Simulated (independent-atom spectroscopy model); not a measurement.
## VS₄: microprobe k-ratios

Material: VS₄, density 2.668 g/cm³ (from a DFT-relaxed cell). k-ratios are calculated against notional pure-element standards by Monte Carlo with 8000 tracks; absorption is included, secondary fluorescence is not, and H to Be give no line.

Beam 25 keV at normal incidence, take-off angle 40°.

| line | mass share (%) | k-ratio | k / mass fraction | escaping fraction | mean depth (nm) |
| --- | --- | --- | --- | --- | --- |
| V Kα | 28.4 | 0.234 | 0.82 | 0.85 | 1500 |
| S Kα | 71.6 | 0.678 | 0.95 | 0.77 | 1600 |

Run: 1.2 s of CPU time on 1 thread of Intel(R) Xeon(R) Processor @ 2.60GHz (shared host), peak memory 0.87 GiB. The time includes the standards where they had not yet been cached.
